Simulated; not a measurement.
# Sr2RuO4: one candidate of a structure search

Aim: relax a trial structure of Sr2RuO4 and see where it ends.

Program: an electronic-structure code. Level of theory: DFT PBE, scalar-relativistic, plane waves, PAW. These are calculated values, not measurements.

**What was measured.**

“Orbital-Degenerate Paramagnetic Metal Sr2MoO4: An Electronic Analogue to Sr2RuO4”, 2000, arxiv:cond-mat/0009470 quotes, for a powder of Sr2RuO4: lattice constant a 3.87073 ± 0.00002 Å; lattice constant c 12.7397 ± 0.0001 Å.

The runs below are set against these values where they give the same quantity.

### Step 1. The system as given

Symmetry: I4/mmm, No. 139, tetragonal system. The conventional cell has a = 3.871 Å, b = 3.871 Å, c = 12.702 Å, α = 90.00°, β = 90.00°, γ = 90.00°. Sr (site symmetry 4mm) is surrounded by 9 O at 2.42 to 2.75 Å. Ru (site symmetry 4/mmm) has 6 O at 1.94 to 2.07 Å as nearest neighbours. Around O (site symmetry mmm) lie 2 Ru at 1.94 Å and 4 Sr at 2.68 Å. O (site symmetry 4mm) is surrounded by 1 Ru at 2.07 Å and 5 Sr at 2.42 to 2.75 Å.

Structure file:

```
CELL_PARAMETERS angstrom
-1.93550 1.93550 6.35100
1.93550 -1.93550 6.35100
1.93550 1.93550 -6.35100
ATOMIC_POSITIONS crystal
Sr 0.35380 0.35380 0.00000
Sr 0.64620 0.64620 0.00000
Ru 0.00000 0.00000 0.00000
O 0.50000 0.00000 0.50000
O 0.00000 0.50000 0.50000
O 0.16300 0.16300 0.00000
O 0.83700 0.83700 0.00000
```

The start is a polymorph listed in a database, not an invented cell.

### Step 2. The guess as it stands, on a coarse mesh

Input file input.yaml:

```yaml
crystal:
  lattice:
    - [-1.93550003, 1.93550003, 6.35099983]
    - [1.93550003, -1.93550003, 6.35099983]
    - [1.93550003, 1.93550003, -6.35099983]
  atoms:
    - { symbol: Sr, position: [0.3538, 0.3538, 0.0] }
    - { symbol: Sr, position: [0.6462, 0.6462, 0.0] }
    - { symbol: Ru, position: [0.0, 0.0, 0.0], spin: 1.0 }
    - { symbol: O, position: [0.5, 0.0, 0.5] }
    - { symbol: O, position: [0.0, 0.5, 0.5] }
    - { symbol: O, position: [0.163, 0.163, 0.0] }
    - { symbol: O, position: [0.837, 0.837, 0.0] }
basis:
  ecutwfc: 420
kpoints:
  mp_grid: { grid: [6, 6, 6] }
hamiltonian:
  xc: pbe
scf:
  occupations: { method: gaussian, width: 0.1 }
  lower_state_search: "off"
output:
  forces: true
  stress: true
  eigenvalues: true
  populations: true
magnetization:
  spin_polarized: true
```

Launch:

```console
dft run input.yaml --threads 1 --pin off --max-ram 2560MiB --backend cpu --events-out ev --progress --plain --runs-dir out
```

Log (excerpt; [...] marks lines left out):

```text
Warning: RAYON_NUM_THREADS=1 ignored (pool sized by the plan → 1); use --threads N
[...]
Pseudopotentials: kind: paw
Pseudopotential: Sr, paw, valence charge 10, recommended cutoff 420 eV (normal), Sr.paw
Pseudopotential: Ru, paw, valence charge 16, recommended cutoff 420 eV (normal), Ru.paw
Pseudopotential: O, paw, valence charge 6, recommended cutoff 420 eV (normal), O.paw
Functional definition: PBE
[...]
Crystal: 7 atoms, lattice volume = 95.167 Å³
Basis set: ecut = 420 eV, 1905 PW (Γ), FFT grids on a1+a3, a2+a3, a3, exchange–correlation on 54×54×96 points (8 copies of the dense FFT grid, shifted against one another)
Bands: 38, of which v1, the nominal top of the filled ones, is band 30 counted from 1 (29 counted from 0)
Symmetry: 16 space group operations
Space group: I4/mmm (ITA 139), of the structure as read, at distance tolerance 4.6e-5 Å
Magnetic group: BNS 139.531 (UNI 1191), of the structure as read, at distance tolerance 4.6e-5 Å
k-points: 30 of 216
[...]
Starting moments: Σ|m| = 1 μB on 1 of 7 sites
[...]
SCF iter   1: F=—  HF=-15254.264936 eV  |F-HF|=—  |Δ(HF+E_count)|=         —  Δρ=1.21e-1 (↑1.21e-1 ↓9.25e-2)  dr2=1.36e2  dr2_m=2.52e-1  M=0.523 μB ∫|m|=0.570 μB  β_m=0.30  ethr=3.10e-3  ⟨swp⟩=9.9  Hψ=11908  notcnv=0
[...]
spin=Collinear: Kerker preconditioning applied to the charge; magnetization (m = ρ↑ − ρ↓) channel mixes plain (no charge-response kernel on spin).
[...]
Magnetization: 0.7962 μB (30.3981 up, 29.6019 down)
Absolute magnetization: 0.8133 μB (∫|ρ↑−ρ↓|, with the PAW one-centre terms)
Spin contamination: 0.0013 ħ² per cell (⟨S²⟩ above its minimum at these occupations)
Per-site moments (μB) at R_I (Å): [(0.0020077583121899446, 0.9997108832403), (0.0020077583121897967, 0.9997108832403003), (0.4164842986176482, 0.798393762375), (0.07588666862116747, 0.798393762375), (0.0758866686211674, 0.798393762375), (0.015267857180802208, 0.85405070213925), [...]
Free energy (F): -15241.602197 eV
[...]
E sigma→0 (E₀):  -15241.594668 eV
Entropy (-TS):   -0.015059 eV (-2.151 meV/atom)
Fermi energy:    11.504491 eV
[...]
--- Forces (eV/Å), atoms counted from 1 ---
  atom   1  Sr    -0.00000000     0.00000000    -0.16938495
  atom   2  Sr     0.00000000     0.00000000     0.16938495
  atom   3  Ru    -0.00000000     0.00000000    -0.00000000
  atom   4  O      0.00000000     0.00000000    -0.00000000
  atom   5  O      0.00000000     0.00000000    -0.00000000
  atom   6  O      0.00000000     0.00000000     0.04283964
  atom   7  O      0.00000000    -0.00000000    -0.04283964
[...]
--- Stress (GPa, compression-positive) ---
        2.649614       0.000000      -0.000000
        0.000000       2.649614      -0.000000
        0.000000      -0.000000       3.449741
  P = ⅓ Tr σ = 2.9163 GPa (29.163 kbar)
--- Band table (eV; the first three rows and the last of 60) ---
[...]
--- Löwdin populations: 7 sites ---
  site symbol       q [e]    m [muB]
     0     Sr      8.2958     0.0078
     1     Sr      8.2958     0.0078
     2     Ru     14.8649     0.5205
     3      O      6.8231     0.0985
     4      O      6.8231     0.0985
     5      O      7.1166     0.0236
     6      O      7.1166     0.0236
  spilling = 0.011072 (of n_electrons = 60.000000)
```

It took 11 s on 1 thread of Intel Xeon 6975P-C (Granite Rapids), shared host; peak memory 0.48 GiB.

Per atom:

```csv
atom,moment in the atom's sphere (μB),Löwdin electrons
Sr1,0.00,8.30
Sr2,0.00,8.30
Ru3,0.42,14.86
O4,0.08,6.82
O5,0.08,6.82
O6,0.02,7.12
O7,0.02,7.12
```

The Löwdin counts miss 0.66 of the 60 electrons, which the atomic orbitals do not span, so they are no charges.

Read-out: pressure 2.9 GPa, largest force 0.17 eV/Å, gap on this mesh none (metal). The relaxation goes to the converged mesh at once.

(Part 1 of 2 ends here.)
